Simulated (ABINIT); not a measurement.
# HgS: relaxation of cell and atoms with LDA

The system is HgS.

```
Hg S
1.0
     0.00000    2.92585    2.92585
     2.92585    0.00000    2.92585
     2.92585    2.92585    0.00000
Hg S
1 1
Direct
  0.00000 0.00000 0.00000
  0.75000 0.75000 0.75000
```

Measurements of this composition are mostly on another form, of space group No. 152.

```json
{
 "Program": "ABINIT 10.8.3 (patched build)",
 "Task": "relaxation of cell and atoms",
 "Functional": "LDA",
 "Potentials or basis": "PseudoDojo NC SR LDA v0.4.1 standard",
 "Cutoff": "707 eV",
 "k mesh": "6 × 6 × 6",
 "Occupations": "fermi-dirac, width 0.05 eV",
 "Spin": "no spin polarisation",
 "Cell freedom (optcell)": "2",
 "Optimiser (ionmov)": "22",
 "Cutoff smearing ecutsm (Ha)": "0.5",
 "Force stop (Ha/bohr)": "2e-05"
}
```

```
Band gap on the k mesh : none (metal or under the smearing width)
```

Run time: 120 s on 1 thread of Arm Neoverse V1, with other jobs on the host, peak memory 0.08 GiB.

 The run has no spin-orbit coupling, so splittings on Hg are missing.
